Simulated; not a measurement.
# Al2O3 (R3m): further runs, part 2 of 2

Earlier steps stand in the parts before.

## (4) Relaxation of cell and atoms, PBE

input.yaml reads:

```yaml
crystal:
  lattice:
    - [1.500843248, 0.8665122532, 5.76671378]
    - [-1.500843248, 0.8665122532, 5.76671378]
    - [0.0, -1.7330245065, 5.76671378]
  atoms:
    - { symbol: Al, position: [0.30673961, 0.30673961, 0.30673961] }
    - { symbol: Al, position: [0.80706128, 0.80706128, 0.80706128] }
    - { symbol: O, position: [0.19349481, 0.19349481, 0.19349481] }
    - { symbol: O, position: [0.41787587, 0.41787587, 0.41787587] }
    - { symbol: O, position: [0.97182741, 0.97182741, 0.97182741] }
hamiltonian:
  xc: pbe
  pseudopotentials: { kind: paw }
kpoints:
  mp_grid: { grid: [10, 10, 10] }
scf:
  occupations: { method: fermi_dirac, width: 0.05 }
output:
  forces: true
  stress: true
  eigenvalues: true
relax:
  f_tol: 0.01
  max_steps: 40
  cell: { stress_tol: 0.05 }
```

Potentials or basis: built-in PAW.

Run with:

```sh
> dft run input.yaml --threads 2 --pin off --max-ram 5632MiB --backend cpu --events-out ev --progress --plain --runs-dir out
```

The log of the run:

```text
Warning: RAYON_NUM_THREADS=2 ignored (pool sized by the plan → 2); use --threads N
basis.fft_grid_basis auto: the FFT boxes are laid along the combinations [[1, 0, -1], [0, 1, -1], [0, 0, 1]] of the cell's own vectors, 3.002, 3.002 and 6.021 Å long. The dense box has 24×24×45 points. Along the cell's own vectors, as sized, it would have 45×45×45, 3.52 times as many. Of the 6 symmetry operations that the crystal satisfies within crystal.symmetry.tolerance (time reversal apart; of a slab, those that keep its plane) the dense box along the cell's own vectors carries 6, and the one as laid loses 4 of those. basis.fft_grid_basis: typed keeps the cell's own vectors: state it where this run's energies or levels are differenced outside the engine with another run's, or held beside a run that keeps those vectors.
Engine: dft, x86_64-unknown-linux-gnu
Pseudopotentials: kind: paw
Pseudopotential: Al, paw, valence charge 3, recommended cutoff 420 eV (normal), Al.paw
Pseudopotential: O, paw, valence charge 6, recommended cutoff 420 eV (normal), O.paw
Functional definition: PBE
  parameter kappa = 0.804
  parameter beta = 0.06672455060314922
  exchange = pbe_x(kappa = kappa, mu = beta*pi^2/3)
  correlation = pbe_c(beta = beta)
Crystal: 5 atoms, lattice volume = 44.998 Å³
Basis set: ecut = 420 eV, 841 PW (Γ), FFT grids on a1−a3, a2−a3, a3, exchange–correlation on 48×48×90 points (8 copies of the dense FFT grid, shifted against one another)
Bands: 17, of which v1, the nominal top of the filled ones, is band 12 counted from 1 (11 counted from 0)
Symmetry: 6 space group operations
Space group: R3m (ITA 160), of the structure as read, at distance tolerance 3.6e-5 Å
k-points: 116 of 1000 (time reversal used)
Non-local potential: Al, projectors of the file, l = 0: 2, l = 1: 2, l = 2: 1
Non-local potential: O, projectors of the file, l = 0: 2, l = 1: 2, l = 2: 1
PAW form: soft (Blöchl's): semilocal exchange-correlation on the pseudo side does not see the compensation charge
PAW one-centre angular grid: Al, 110 points (default); XC on 64 Gauss nodes
PAW one-centre angular grid: O, 110 points (default); XC on 64 Gauss nodes
Initial density: superposition of atomic densities (neutral atoms: chi_scale 0, normalization atom), corrected by the library's trained network
Initial wavefunctions: pseudopotential atomic-orbital guess
Functional: x = pbe(κ = 0.804, μ = 0.2195149727645171), c = pbe(β = 0.06672455060314922)
SCF iter   1: F=—  HF=-2784.313624 eV  |F-HF|=—  |Δ(HF+E_count)|=         —  Δρ=2.55e-3  dr2=4.12e-3  ethr=1.77e-3  ⟨swp⟩=5.9  Hψ=11372  notcnv=0
preconditioner: auto → none  [insulator: Δε(μ)=4.310 eV  Ē_g=16.790 eV  σ=0.050 eV  W_gap=1.00  n_scr=10 (ndim 8)  ℏωp=27.1 eV  f_vac=0.000  D(μ)=0.00/eV (n_scr^D=0)  ε∞_Penn≈3.6]
SCF iter   2: F=—  HF=-2784.313293 eV  |F-HF|=—  |Δ(HF+E_count)|=   3.30e-4  Δρ=9.55e-4  dr2=3.26e-4  ethr=1.72e-5  ⟨swp⟩=2.4  Hψ=4298  notcnv=0  defer=1
SCF iter   3: F=—  HF=-2784.313473 eV  |F-HF|=—  |Δ(HF+E_count)|=   1.79e-4  Δρ=3.58e-4  dr2=2.86e-5  ethr=1.36e-6  ⟨swp⟩=2.8  Hψ=2887  notcnv=0  defer=1
SCF iter   4: F=—  HF=-2784.313491 eV  |F-HF|=—  |Δ(HF+E_count)|=   1.83e-5  Δρ=6.69e-5  dr2=8.52e-7  ethr=1.19e-7  ⟨swp⟩=2.1  Hψ=2912  notcnv=0  defer=1
iter 5 did not close the SCF: its close was put off for the readings that it lacked (scf_convergence_deferred on its scf_iter line)
SCF iter   5: F=-2784.313492 eV  HF=-2784.313492 eV  |F-HF|=2.98e-8  |Δ(HF+E_count)|=   7.34e-7  Δρ=1.32e-5  dr2=4.46e-8  ethr=3.55e-9  ⟨swp⟩=2.0  Hψ=2911  notcnv=0  defer=1
SCF iter   6: F=-2784.313492 eV  HF=-2784.313492 eV  |F-HF|=1.25e-10  |Δ(HF+E_count)|=   4.18e-8  Δρ=3.90e-6  dr2=4.94e-9  ethr=1.86e-10  ⟨swp⟩=5.8  Hψ=9763  notcnv=0
SCF 1 converged in 6 iterations: F = -2784.313492 eV  dr2 = 4.94e-9
relax step   1: F+E_penalty+E_count = -2784.31349176 eV  Δ(F+E_penalty+E_count) = +0.000e0 eV  max|allowed force component| = 7.823e-2 eV/Å  Δτ_max = 0.0000 Å  P = +7.673 GPa  Ω = 44.998 Å³  (6 SCF iters, dr2 threshold 1.00e-7 eV, accepted)
Crystal: 5 atoms, lattice volume = 45.675 Å³
Basis set: ecut = 420 eV, 877 PW (Γ), FFT grids on a1−a3, a2−a3, a3, exchange–correlation on 48×48×90 points (8 copies of the dense FFT grid, shifted against one another)
Initial density: handed on by an earlier stage of this run
Initial wavefunctions: those handed on with the density
iter 1 solved again at ethr=1.88e-5 eV; its pass at ethr=3.10e-3 eV (dr2=4.52e-3 eV) is discarded
SCF iter   1: F=—  HF=-2784.335642 eV  |F-HF|=—  |Δ(HF+E_count)|=         —  Δρ=3.30e-3  dr2=4.34e-3  ethr=1.88e-5  ⟨swp⟩=1.0  Hψ=10308  notcnv=0
[... 82 lines left out ...]
SCF iter   2: F=—  HF=-2784.349518 eV  |F-HF|=—  |Δ(HF+E_count)|=   2.10e-5  Δρ=1.33e-5  dr2=1.12e-8  ethr=1.40e-10  ⟨swp⟩=2.2  Hψ=3408  notcnv=0
SCF iter   3: F=—  HF=-2784.349518 eV  |F-HF|=—  |Δ(HF+E_count)|=   3.62e-7  Δρ=6.60e-6  dr2=1.68e-9  ethr=4.68e-11  ⟨swp⟩=2.7  Hψ=3101  notcnv=0
SCF iter   4: F=—  HF=-2784.349518 eV  |F-HF|=—  |Δ(HF+E_count)|=   1.26e-7  Δρ=8.27e-7  dr2=5.19e-11  ethr=6.99e-12  ⟨swp⟩=2.2  Hψ=3038  notcnv=0
iter 5 did not close the SCF: its close was put off for the readings that it lacked (scf_convergence_deferred on its scf_iter line)
SCF iter   5: F=-2784.349518 eV  HF=-2784.349518 eV  |F-HF|=1.36e-12  |Δ(HF+E_count)|=   1.63e-9  Δρ=1.59e-7  dr2=9.11e-12  ethr=1.00e-12  ⟨swp⟩=2.0  Hψ=3064  notcnv=0
SCF iter   6: F=-2784.349518 eV  HF=-2784.349518 eV  |F-HF|=0.00e0  |Δ(HF+E_count)|=  1.82e-12  Δρ=5.54e-8  dr2=9.60e-13  ethr=1.00e-12  ⟨swp⟩=2.0  Hψ=5783  notcnv=0
SCF 8 converged in 6 iterations: F = -2784.349518 eV  dr2 = 9.60e-13
relax step   8: F+E_penalty+E_count = -2784.34951830 eV  Δ(F+E_penalty+E_count) = -3.651e-4 eV  max|allowed force component| = 1.442e-3 eV/Å  Δτ_max = 0.0000 Å  P = +0.017 GPa  Ω = 46.542 Å³  stress off target by 1.98e-2 GPa  SCF on the basis re-selected at this cell (its energy is not comparable with the rows above)  (6 SCF iters)
basis re-selected at this cell: Δ(F+E_penalty+E_count) = -3.651e-4 eV, ΔP = +0.007 GPa vs the last step (what re-selecting the basis moved, of the pressure what is left beyond the Pulay correction that the steps carried, after the strain that the cell walked since its last selection, with what the two solves' SCF thresholds leave and, on support functions, any second-order correction that the steps lacked; it is no measure of the basis error at this ecutwfc). This SCF's stress stands 1.98e-2 GPa from its target on what of the cell is left free (relax.cell.stress_tol is 5.00e-2 GPa) and its largest allowed force component is 1.44e-3 eV/Å (relax.f_tol is 1.00e-2 eV/Å): within both
SCF converged after 6 iterations
Free energy (F): -2784.349518 eV
Harris-Foulkes:  -2784.349518 eV  (|F-HF|=0.00e0)
Internal energy: -2784.349518 eV  (E = F + TS)
E sigma→0 (E₀):  -2784.349518 eV
Fermi energy:    9.432744 eV
--- Per-component energies (eV) ---
  E_band       = 12.574294
  E_kinetic    = 587.100607
  E_local      = -1049.957177  (includes V_loc(G=0)·N_el)
  E_nonlocal   = 162.127020
  E_hartree    = 388.032534
  E_xc         = -305.312093
  E_vxc        = -346.504934  (∫ρ·V_xc dr)
  E_paw        = -1410.489443  (= ΣΔE_a)
  E_vpaw       = -116.263868  (= ΣTr[D̂ρ^β])
  E_aug_tail   = 0.007573  (compensation charges beyond the density's cutoff)
  E_ewald      = -1155.858540
  E_smearing   = -0.000000  (= −TS)
  E_closure    = -0.000000  (closes the sum)
  Σ components = -2784.349518   (vs F -2784.349518, Δ=0.00e0)
--- Forces (eV/Å), atoms counted from 1 ---
  atom   1  Al     0.00000000    -0.00000000     0.00143848
  atom   2  Al     0.00000000     0.00000000    -0.00120826
  atom   3  O      0.00000000    -0.00000000     0.00015348
  atom   4  O      0.00000000     0.00000000    -0.00051367
  atom   5  O     -0.00000000    -0.00000000     0.00011176
  max |Σ_I F_I| component: 1.82e-5 eV/Å
--- Stress (GPa, compression-positive) ---
        0.019771       0.000000       0.000000
        0.000000       0.019771       0.000000
        0.000000       0.000000       0.010212
  P = ⅓ Tr σ = 0.0166 GPa (0.166 kbar)
--- Band table (eV; the first three rows and the last of 116) ---
  k-point 0: bands = ["-12.1827", "-10.4824", "-9.3624", "2.5239", "3.0916", "3.6121", "3.6121", "5.6163", "5.6163", "6.4571", "6.4571", "7.4169", "11.4245", "14.8975", "15.0719", "19.7158", "19.7158"]
  k-point 1: bands = ["-12.0862", "-10.4272", "-9.3247", "2.2536", "3.0238", "3.5503", "3.6297", "5.4257", "5.4968", "6.0881", "6.4665", "7.2860", "11.9989", "15.1136", "15.4097", "19.2938", "20.0165"]
  k-point 2: bands = ["-11.8180", "-10.2735", "-9.2375", "1.6402", "2.7444", "3.3955", "3.5513", "4.8142", "5.2231", "5.7403", "6.4586", "6.9702", "13.1436", "15.3833", "16.2342", "18.6117", "19.4081"]
  k-point 115: bands = ["-11.9654", "-11.0407", "-8.9656", "1.5693", "3.5994", "3.5994", "5.3024", "5.6148", "5.6835", "5.6835", "6.4005", "6.4005", "12.9490", "13.5860", "14.9676", "19.6546", "19.6546"]
--- Relaxed structure (6 steps of the walk, 6 accepted, 2 SCFs on fresh bases) ---
  F+E_penalty+E_count = -2784.34951830 eV   max|allowed force component| = 1.442e-3 eV/Å   (the final SCF, on the basis selected at the relaxed cell)
  cell:  # Å, volume = 46.5424 Å³
    - [1.5173805846160355, 0.8760600889743143, 5.83537410131354]
    - [-1.5173805846160355, 0.8760600889743143, 5.83537410131354]
    - [-1.4133636117008118e-18, -1.7521201779992235, 5.835374101305944]
  atoms:
    - { symbol: Al, position: [0.3068102265015726, 0.3068102265015726, 0.3068102265015726] }
    - { symbol: Al, position: [0.8070505950703043, 0.8070505950703043, 0.8070505950703043] }
    - { symbol: O, position: [0.1934613669986677, 0.1934613669986677, 0.19346136699866767] }
    - { symbol: O, position: [0.4178723645303686, 0.4178723645303686, 0.4178723645303686] }
    - { symbol: O, position: [0.9718044268990872, 0.9718044268990872, 0.9718044268990873] }
```

Run time: 47 s. Hardware: 2 threads of Intel Xeon at 2.70GHz, shared host; peak memory 0.44 GiB.

What came out:

| Quantity | Value |
| --- | --- |
| Free energy | -2784.3495 eV |
| Relaxed volume | 9.31 Å³/atom |
| Relaxed cell | a = 6.093 Å, b = 6.093 Å, c = 6.093 Å, α = 28.84°, β = 28.84°, γ = 28.84° |
| Space group after relaxing (to 0.05 Å) | R3m (No. 160) |
| Energy gained by relaxing | 7.2 meV/atom |
| Ionic steps | 8 |
| Pressure after relaxing | 0.0 GPa |
| Band gap on the k mesh | 4.01 eV, direct |

The path:
```
step  energy change (eV)  largest force (eV/Å)  volume (Å³)
   1              0.0000                0.0782        45.00
   2             -0.0208                0.0248        45.67
   3             -0.0268                0.0259        46.44
   4             -0.0267                0.0040        46.47
   5             -0.0267                0.0018        46.46
   6             -0.0360                0.0018        46.46
   7             -0.0357                0.0014        46.54
   8             -0.0360                0.0014        46.54
```

Final structure:
```cif
data_structure
_symmetry_space_group_name_H-M 'P 1'
_symmetry_Int_Tables_number 1
_cell_length_a 6.0927
_cell_length_b 6.0927
_cell_length_c 6.0927
_cell_angle_alpha 28.842
_cell_angle_beta 28.842
_cell_angle_gamma 28.842
_cell_volume 46.54
loop_
_atom_site_label
_atom_site_type_symbol
_atom_site_fract_x
_atom_site_fract_y
_atom_site_fract_z
_atom_site_occupancy
Al1 Al 0.30681 0.30681 0.30681 1
Al2 Al 0.80705 0.80705 0.80705 1
O1 O 0.19346 0.19346 0.19346 1
O2 O 0.41787 0.41787 0.41787 1
O3 O 0.97180 0.97180 0.97180 1
```

Levels at points of the mesh, in eV from the valence-band top:
```tsv
k point	band 10	band 11	band 12	band 13	band 14	band 15
(0.00, 0.00, 0.00)	-0.96	-0.96	0.00	4.01	7.48	7.65
(0.00, 0.00, -0.50)	-2.23	-1.07	-0.86	6.83	7.96	9.32
(0.00, -0.50, -0.50)	-2.27	-1.34	-1.15	6.66	8.06	8.96
(-0.50, -0.50, -0.50)	-1.73	-1.02	-1.02	5.53	6.17	7.55
```

Caveat: the plane-wave basis is chosen anew once the cell has moved, so the energies of steps on either side of that aren't comparable; the pressure holds a Pulay correction of +0.8 GPa for the finite cutoff.

## (5) Summary

```tsv
level	cutoff (eV)	gap on the mesh (eV)	pressure (GPa)	relaxed volume (Å³/atom)
r2SCAN	500	5.06	0.0	9.03
LDA	420	4.36	0.0	8.84
PBE	420	4.01	0.0	9.31
```

Alike in all rows: task relaxation of cell and atoms; potentials or basis built-in PAW; no spin polarisation; cell relaxed; k mesh 10 × 10 × 10; smearing fermi-dirac 0.05 eV.

Caveats: the plane-wave basis is chosen anew once the cell has moved, so the energies of steps on either side of that aren't comparable; the PAW data sets come from PBE, with cores solved anew for the run's functional, which leaves a small shift of forces and pressure (some runs).

Absolute energies hang on the potentials; compare differences alone.
